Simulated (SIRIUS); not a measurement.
# AlGaP2 (P-4m2) in SIRIUS: a series of runs

Runs on AlGaP2. Level: LDA. Tasks: equation of state.

Everything below comes from runs of SIRIUS 7.12.0. Logs are shortened: lines on timing, memory, paths and dates and some standing lists are left out, and cuts for length are marked. The log counts tension as positive stress, the text compression.

### 1 The structure

Symmetry: P-4m2, No. 115, tetragonal system. Conventional cell: a = 3.865 Å, b = 3.865 Å, c = 5.456 Å, α = 90.00°, β = 90.00°, γ = 90.00°. Around Ga (site symmetry -4m2) lie 4 P at 2.37 Å. Around P (site symmetry 2mm) lie 2 Al at 2.36 Å and 2 Ga at 2.37 Å. Al (site symmetry -4m2) has 4 P at 2.36 Å as nearest neighbours.

The cell comes from a database or a generator and needn't be the stable form of this composition.

### 2 Equation of state, LDA, 19.16 Å³/atom (volume scaled by 0.94)

Input file sirius.json:

```json
{
  "control": {
    "processing_unit": "cpu",
    "std_evp_solver_name": "lapack",
    "gen_evp_solver_name": "lapack",
    "verbosity": 2,
    "print_forces": false,
    "ortho_rf": true,
    "use_second_variation": true,
    "rmt_max": 3.0,
    "num_bands_to_print": 24,
    "save_wf": true
  },
  "parameters": {
    "electronic_structure_method": "full_potential_lapwlo",
    "xc_functionals": ["XC_LDA_X", "XC_LDA_C_PW"],
    "core_relativity": "dirac",
    "valence_relativity": "iora",
    "num_fv_states": 38,
    "smearing": "fermi_dirac",
    "smearing_width": 0.0018374661,
    "pw_cutoff": 20,
    "gk_cutoff": 3.82,
    "lmax_apw": 10,
    "lmax_rho": 8,
    "lmax_pot": 8,
    "num_mag_dims": 0,
    "auto_rmt": 0,
    "ngridk": [7, 7, 5],
    "shiftk": [0, 0, 0],
    "num_dft_iter": 80,
    "energy_tol": 1e-07,
    "density_tol": 1e-05,
    "use_symmetry": true
  },
  "settings": {"tol_ne": 1e-10},
  "iterative_solver": {"type": "exact"},
  "mixer": {"type": "anderson", "beta": 0.5, "max_history": 8},
  "unit_cell": {
    "lattice_vectors": [[7.1556040615, 0.0, 0.0], [0.0, 7.1556040615, 0.0], [0.0, 0.0, 10.0991454567]],
    "atom_types": ["Al", "Ga", "P"],
    "atom_files": {"Al": "Al.json", "Ga": "Ga.json", "P": "P.json"},
    "atoms": {"Al": [[0.5, 0.5, 0.5]], "Ga": [[0.0, 0.0, 0.0]], "P": [[0.5, 0.0, 0.7496088], [0.0, 0.5, 0.2503912]]}
  }
}
```

Input file Al.json:

```json
{
  "name": "aluminium",
  "symbol": "Al",
  "number": 13,
  "mass": 26.9815386,
  "rmin": 1e-06,
  "rmt": 2.11,
  "nrmt": 800,
  "rinf": 20.43,
  "core": "1s",
  "valence": [
    {"basis": [{"enu": 0.0, "dme": 0, "n": 0, "auto": 0}, {"enu": 0.0, "dme": 1, "n": 0, "auto": 0}]},
    {"l": 0, "n": 1, "basis": [{"enu": 0.0573, "dme": 0, "n": 0, "auto": 0}]},
    {"l": 1, "n": 2, "basis": [{"enu": 0.1, "dme": 0, "n": 0, "auto": 0}]},
    {"l": 2, "n": 3, "basis": [{"enu": 0.1, "dme": 0, "n": 0, "auto": 0}]},
    {"l": 3, "n": 4, "basis": [{"enu": 0.1, "dme": 0, "n": 0, "auto": 0}]}
  ],
  "lo": [
    {
      "l": 0,
      "basis": [{"enu": 0.0573, "dme": 0, "n": 0, "auto": 0}, {"enu": 0.0573, "dme": 1, "n": 0, "auto": 0}]
    },
    {
      "l": 0,
      "basis": [{"enu": -3.745, "dme": 0, "n": 2, "auto": 1}, {"enu": -3.745, "dme": 1, "n": 2, "auto": 1}]
    },
    {
      "l": 0,
      "basis": [{"enu": -3.745, "dme": 1, "n": 2, "auto": 1}, {"enu": 0.0573, "dme": 0, "n": 0, "auto": 0}]
    },
    {
      "l": 0,
      "basis": [{"enu": 0.0573, "dme": 0, "n": 0, "auto": 0}, {"enu": 3.6512, "dme": 0, "n": 0, "auto": 0}]
    },
    {"l": 1, "basis": [{"enu": 0.1, "dme": 0, "n": 0, "auto": 0}, {"enu": 0.1, "dme": 1, "n": 0, "auto": 0}]},
    {
      "l": 1,
      "basis": [{"enu": -2.3597, "dme": 0, "n": 2, "auto": 1}, {"enu": -2.3597, "dme": 1, "n": 2, "auto": 1}]
    },
    {"l": 1, "basis": [{"enu": -2.3597, "dme": 1, "n": 2, "auto": 1}, {"enu": 0.1, "dme": 0, "n": 0, "auto": 0}]},
    {"l": 1, "basis": [{"enu": 0.1, "dme": 0, "n": 0, "auto": 0}, {"enu": 4.2329, "dme": 0, "n": 0, "auto": 0}]},
    {"l": 2, "basis": [{"enu": 0.1, "dme": 0, "n": 0, "auto": 0}, {"enu": 0.1, "dme": 1, "n": 0, "auto": 0}]},
    {"l": 2, "basis": [{"enu": 0.1, "dme": 1, "n": 0, "auto": 0}, {"enu": 0.1, "dme": 2, "n": 0, "auto": 0}]},
    {"l": 2, "basis": [{"enu": 0.1, "dme": 0, "n": 0, "auto": 0}, {"enu": 3.604, "dme": 0, "n": 0, "auto": 0}]},
    {"l": 3, "basis": [{"enu": 0.1, "dme": 0, "n": 0, "auto": 0}, {"enu": 0.1, "dme": 1, "n": 0, "auto": 0}]}
  ],
  "free_atom": [... radial grid and density of the free atom, the start of the SCF ...]
}
```

Input file Ga.json:

```json
{
  "name": "gallium",
  "symbol": "Ga",
  "number": 31,
  "mass": 69.723,
  "rmin": 1e-06,
  "rmt": 2.2,
  "nrmt": 800,
  "rinf": 19.67,
  "core": "1s2s2p",
  "valence": [
    {"basis": [{"enu": 0.0, "dme": 0, "n": 0, "auto": 0}, {"enu": 0.0, "dme": 1, "n": 0, "auto": 0}]},
[... 23 lines left out ...]
    {
      "l": 1,
      "basis": [{"enu": -3.4208, "dme": 0, "n": 3, "auto": 1}, {"enu": -3.4208, "dme": 1, "n": 3, "auto": 1}]
    },
    {"l": 1, "basis": [{"enu": -3.4208, "dme": 1, "n": 3, "auto": 1}, {"enu": 0.1, "dme": 0, "n": 0, "auto": 0}]},
    {"l": 1, "basis": [{"enu": 0.1, "dme": 0, "n": 0, "auto": 0}, {"enu": 3.9017, "dme": 0, "n": 0, "auto": 0}]},
    {"l": 2, "basis": [{"enu": 0.1, "dme": 0, "n": 0, "auto": 0}, {"enu": 0.1, "dme": 1, "n": 0, "auto": 0}]},
    {
      "l": 2,
      "basis": [{"enu": -0.5141, "dme": 0, "n": 3, "auto": 1}, {"enu": -0.5141, "dme": 1, "n": 3, "auto": 1}]
    },
    {"l": 2, "basis": [{"enu": -0.5141, "dme": 1, "n": 3, "auto": 1}, {"enu": 0.1, "dme": 0, "n": 0, "auto": 0}]},
    {"l": 2, "basis": [{"enu": 0.1, "dme": 0, "n": 0, "auto": 0}, {"enu": 4.3975, "dme": 0, "n": 0, "auto": 0}]},
    {"l": 3, "basis": [{"enu": 0.1, "dme": 0, "n": 0, "auto": 0}, {"enu": 0.1, "dme": 1, "n": 0, "auto": 0}]},
    {"l": 3, "basis": [{"enu": 0.1, "dme": 0, "n": 0, "auto": 0}, {"enu": 3.695, "dme": 0, "n": 0, "auto": 0}]}
  ],
  "free_atom": [... radial grid and density of the free atom, the start of the SCF ...]
}
```

Input file P.json:

```json
{
  "name": "phosphorus",
  "symbol": "P",
  "number": 15,
  "mass": 30.973762,
  "rmin": 1e-06,
  "rmt": 2.11,
  "nrmt": 800,
  "rinf": 15.16,
  "core": "1s",
  "valence": [
    {"basis": [{"enu": 0.0, "dme": 0, "n": 0, "auto": 0}, {"enu": 0.0, "dme": 1, "n": 0, "auto": 0}]},
    {"l": 0, "n": 1, "basis": [{"enu": -0.0045, "dme": 0, "n": 0, "auto": 0}]},
    {"l": 1, "n": 2, "basis": [{"enu": 0.1, "dme": 0, "n": 0, "auto": 0}]},
    {"l": 2, "n": 3, "basis": [{"enu": 0.1, "dme": 0, "n": 0, "auto": 0}]},
    {"l": 3, "n": 4, "basis": [{"enu": 0.1, "dme": 0, "n": 0, "auto": 0}]}
  ],
  "lo": [
    {
      "l": 0,
      "basis": [{"enu": -0.0045, "dme": 0, "n": 0, "auto": 0}, {"enu": -0.0045, "dme": 1, "n": 0, "auto": 0}]
    },
    {
      "l": 0,
      "basis": [{"enu": -0.0045, "dme": 1, "n": 0, "auto": 0}, {"enu": -0.0045, "dme": 2, "n": 0, "auto": 0}]
    },
    {
      "l": 0,
      "basis": [{"enu": -6.0506, "dme": 0, "n": 2, "auto": 1}, {"enu": -6.0506, "dme": 1, "n": 2, "auto": 1}]
    },
    {
      "l": 0,
      "basis": [{"enu": -0.0045, "dme": 0, "n": 0, "auto": 0}, {"enu": 2.6909, "dme": 0, "n": 0, "auto": 0}]
    },
    {"l": 1, "basis": [{"enu": 0.1, "dme": 0, "n": 0, "auto": 0}, {"enu": 0.1, "dme": 1, "n": 0, "auto": 0}]},
    {
      "l": 1,
      "basis": [{"enu": -4.2688, "dme": 0, "n": 2, "auto": 1}, {"enu": -4.2688, "dme": 1, "n": 2, "auto": 1}]
    },
    {"l": 1, "basis": [{"enu": -4.2688, "dme": 1, "n": 2, "auto": 1}, {"enu": 0.1, "dme": 0, "n": 0, "auto": 0}]},
    {"l": 1, "basis": [{"enu": 0.1, "dme": 0, "n": 0, "auto": 0}, {"enu": 4.2329, "dme": 0, "n": 0, "auto": 0}]},
    {"l": 2, "basis": [{"enu": 0.1, "dme": 0, "n": 0, "auto": 0}, {"enu": 0.1, "dme": 1, "n": 0, "auto": 0}]},
    {"l": 2, "basis": [{"enu": 0.1, "dme": 1, "n": 0, "auto": 0}, {"enu": 0.1, "dme": 2, "n": 0, "auto": 0}]},
    {"l": 2, "basis": [{"enu": 0.1, "dme": 0, "n": 0, "auto": 0}, {"enu": 3.604, "dme": 0, "n": 0, "auto": 0}]},
    {"l": 3, "basis": [{"enu": 0.1, "dme": 0, "n": 0, "auto": 0}, {"enu": 0.1, "dme": 1, "n": 0, "auto": 0}]}
  ],
  "free_atom": [... radial grid and density of the free atom, the start of the SCF ...]
}
```

Input file sirius_start.json:

```json
{
  "control": {
    "processing_unit": "cpu",
    "std_evp_solver_name": "lapack",
    "gen_evp_solver_name": "lapack",
    "verbosity": 1,
    "print_forces": false,
    "ortho_rf": true,
    "use_second_variation": true,
    "rmt_max": 3.0,
    "num_bands_to_print": 24,
    "save_wf": false
  },
  "parameters": {
    "electronic_structure_method": "full_potential_lapwlo",
    "xc_functionals": ["XC_LDA_X", "XC_LDA_C_PW"],
    "core_relativity": "dirac",
    "valence_relativity": "iora",
    "num_fv_states": 38,
    "smearing": "fermi_dirac",
    "smearing_width": 0.0055123983,
    "pw_cutoff": 20,
    "gk_cutoff": 3.05,
    "lmax_apw": 10,
    "lmax_rho": 8,
    "lmax_pot": 8,
    "num_mag_dims": 0,
    "auto_rmt": 0,
    "ngridk": [3, 3, 2],
    "shiftk": [0, 0, 0],
    "num_dft_iter": 30,
    "energy_tol": 0.01,
    "density_tol": 0.05,
    "use_symmetry": true
  },
  "settings": {"tol_ne": 1e-10},
  "iterative_solver": {"type": "exact"},
  "mixer": {"type": "anderson", "beta": 0.5, "max_history": 8},
  "unit_cell": {
    "lattice_vectors": [[7.1556040615, 0.0, 0.0], [0.0, 7.1556040615, 0.0], [0.0, 0.0, 10.0991454567]],
    "atom_types": ["Al", "Ga", "P"],
    "atom_files": {"Al": "Al.json", "Ga": "Ga.json", "P": "P.json"},
    "atoms": {"Al": [[0.5, 0.5, 0.5]], "Ga": [[0.0, 0.0, 0.0]], "P": [[0.5, 0.0, 0.7496088], [0.0, 0.5, 0.2503912]]}
  }
}
```

Potentials or basis: all-electron FP-LAPW, apw+lo standard.

Run with:

```bash
> OMP_NUM_THREADS=1 sirius.scf --input=sirius_start.json --output=start.json
> OMP_NUM_THREADS=1 sirius.scf --input=sirius.json --output=output.json --task=1
```

What it wrote:

```text
[info] SIRIUS version : 7.12.0
[info] number of MPI ranks           : 1
[info] MPI grid                      : 1 1
[info] maximum number of OMP threads : 1
[fft] FFT context for density and potential
[fft] =====================================
[fft]   plane wave cutoff                     : 20
[fft]   grid size                             : 48 48 72   total : 165888
[fft]   grid limits                           : -23 24   -23 24   -35 36
[fft]   number of G-vectors within the cutoff : 69921
[fft]   number of G-shells                    : 4984
[fft] FFT context for coarse grid
[fft] =====================================
[fft]   plane wave cutoff                     : 7.64
[fft]   grid size                             : 20 20 27   total : 10800
[fft]   grid limits                           : -9 10   -9 10   -13 13
[fft]   number of G-vectors within the cutoff : 3881
[fft]   number of G-shells                    : 338
[unit cell] lattice vectors
[unit cell]   a1 :       7.1556040615      0.0000000000      0.0000000000
[unit cell]   a2 :       0.0000000000      7.1556040615      0.0000000000
[unit cell]   a3 :       0.0000000000      0.0000000000     10.0991454567
[unit cell] reciprocal lattice vectors
[unit cell]   b1 :       0.8780789509      0.0000000000      0.0000000000
[unit cell]   b2 :       0.0000000000      0.8780789509      0.0000000000
[unit cell]   b3 :       0.0000000000      0.0000000000      0.6221501942
[unit cell] unit cell volume :       517.10320690 [a.u.^3]
[unit cell] 1/sqrt(omega)    :         0.04397556
[unit cell] MT volume        :       162.64985657 (31.45%)
[unit cell] IT volume        :       354.45335033 (68.55%)
[unit cell] number of atom types : 3
[... 452 lines left out ...]
[diagonalize] ik:   29   -5.936782   -5.936782   -5.058260   -4.149041   -4.149040   -4.148777   -4.148777   -4.147793   -4.147793   -3.560221   -3.265821   -3.265510   -3.265509   -2.171163   -2.170979   -2.170978   -0.361615   -0.361490   -0.357619   -0.356766   -0.356002   -0.176879   -0.172197   -0.063426
[generate_core_charge_density] atom class : 0
[generate_core_charge_density]   n,l,k : 1 0 1  energy :         -54.88234232
[generate_core_charge_density] atom class : 1
[generate_core_charge_density]   n,l,k : 1 0 1  energy :        -374.78996178
[generate_core_charge_density]   n,l,k : 2 0 1  energy :         -45.93717488
[generate_core_charge_density]   n,l,k : 2 1 1  energy :         -40.67332272
[generate_core_charge_density]   n,l,k : 2 1 2  energy :         -39.65908434
[generate_core_charge_density] atom class : 2
[generate_core_charge_density]   n,l,k : 1 0 1  energy :         -75.85643482
[find] Total energy                   :   -2865.33429169 (Ha),   -5730.66858337 (Ry)
[find] iteration : 1, RMS (target) : 7.5698e-03 (1.0000e-05) , energy difference (target) : -6.3932e-05 (1.0000e-07)
[find] Total energy                   :   -2865.33428805 (Ha),   -5730.66857609 (Ry)
[... 22 lines left out ...]
[find] valence_eval_sum               :    -126.96262241
[find] core_eval_sum                  :   -1494.56588637
[find] kinetic energy                 :    2904.04562287
[find] enuc                           :   -3460.96262576
[find] <rho|V^{XC}>                   :    -178.31856176
[find] <rho|E^{XC}>                   :    -134.78956040
[find] <mag|B^{XC}>                   :       0.00000000
[find] <rho|V^{H}>                    :   -4347.25556989
[find] smearing (-TS)                 :      -0.00000000
[find] SCF correction                 :       0.00005936
[find] Total energy                   :   -2865.33428888 (Ha),   -5730.66857776 (Ry)
[find] Free energy (E-TS)             :   -2865.33428888 (Ha),   -5730.66857776 (Ry)
[find] band gap (eV)                  :       1.38263887
[find] Efermi                         :       0.20263819
[find] iteration : 7, RMS (target) : 2.7474e-06 (1.0000e-05) , energy difference (target) : 6.1350e-09 (1.0000e-07)
[find] converged after 8 SCF iterations!
[find] Charges and magnetic moments
[find] --------------------------------------------------------------------------------
[find] atom      charge    core leakage
[find] --------------------------------------------------------------------------------
[find]    0   11.185599    0.000000e+00
[find]    1   29.395125    5.580590e-15
[find]    2   13.218511    0.000000e+00
[find]    3   13.218511    0.000000e+00
[find] total core leakage    : 5.58058960e-15
[find] interstitial charge   : 6.982252
[find] total charge          : 73.999999
[find] Energy
[find] --------------------------------------------------------------------------------
[find] valence_eval_sum               :    -126.96262241
[find] core_eval_sum                  :   -1494.56588637
[find] kinetic energy                 :    2904.04562287
[find] enuc                           :   -3460.96262576
[find] <rho|V^{XC}>                   :    -178.31856176
[find] <rho|E^{XC}>                   :    -134.78956040
[find] <mag|B^{XC}>                   :       0.00000000
[find] <rho|V^{H}>                    :   -4347.25556989
[find] smearing (-TS)                 :      -0.00000000
[find] SCF correction                 :       0.00005936
[find] Total energy                   :   -2865.33428888 (Ha),   -5730.66857776 (Ry)
[find] Free energy (E-TS)             :   -2865.33428888 (Ha),   -5730.66857776 (Ry)
[find] band gap (eV)                  :       1.38263887
[find] Efermi                         :       0.20263819
```

Run time: 3 min. Hardware: 1 thread of Arm Neoverse V1, shared host; peak memory 0.74 GiB.

What came out:

```yaml
Free_energy: -77969.7181 eV
Band_gap_on_the_k_mesh: 1.38 eV, indirect (least direct gap 1.45 eV)
All_electrons_inside_the_program's_atomic_spheres: Ga 29.40; P 13.22; Al 11.19 (radii Al 2.11, Ga 2.2, P 2.11 bohr)
```

Caveat: an odd mesh through Γ misses points on the zone boundary, where band edges often lie.

[end of part 1 of 4]
